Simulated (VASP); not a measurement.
The system is GdAlO3.

```
CELL_PARAMETERS angstrom
3.73533 0.00000 0.00000
0.00000 3.73533 0.00000
0.00000 0.00000 3.73533
ATOMIC_POSITIONS crystal
Gd 0.00000 0.00000 0.00000
Al 0.50000 0.50000 0.50000
O 0.50000 0.50000 0.00000
O 0.50000 0.00000 0.50000
O 0.00000 0.50000 0.50000
```

The cell comes from a database or a generator and needn't be the stable form of this composition.

Base run:

* Program: VASP 6.6.1
* Functional: SCAN
* Potentials or basis: VASP PAW PBE potentials, release 64 (Gd, Al, O)
* Cutoff: 520 eV
* k mesh: 7 × 7 × 7
* Occupations: fermi-dirac, width 0.05 eV
* Spin: collinear spin, ferromagnetic start
* Starting moments: [7.0, 0.0, 0.0, 0.0, 0.0] μB

Its results: band gap on the k mesh 2.99 eV, indirect (least direct gap 3.19 eV); pressure -6.7 GPa; net moment 7.00 μB per cell; site moments Gd +6.83; Al +0.00; O -0.02 μB.

Question: The run is repeated on the same cell with these changes: functional from SCAN to r2SCAN; further incar settings from ALGO = Normal; EDIFF = 1e-06; NBANDS = 32 to ALGO = Normal; EDIFF = 1e-07; NBANDS = 32. What comes out?

Answer: Band gap on the k mesh 3.14 eV, indirect (least direct gap 3.20 eV); pressure -5.4 GPa; net moment 7.00 μB per cell; site moments Gd +6.75; Al -0.00; O -0.01 μB.

Caveats: the PAW data sets were made with another functional, which shifts forces and pressure a little; spin-orbit coupling is left out, which moves the levels of the heavy elements; a cell with one magnetic atom can't hold antiferromagnetic order, which such compounds often take; without U or exact exchange the f levels are misplaced, which can shift volumes; the mesh misses the band edges, which the band path finds closer together (some runs).

Wall-clock times with 5 atoms in the input: r2SCAN band structure, 12 min; SCAN band structure, 13 min. They ran on one MPI rank of Intel Xeon Platinum 8488C (Sapphire Rapids). Launch command: `mpirun -np 1 vasp_std > vasp.out`. This isn't a like-for-like benchmark. The hosts were shared with other jobs.
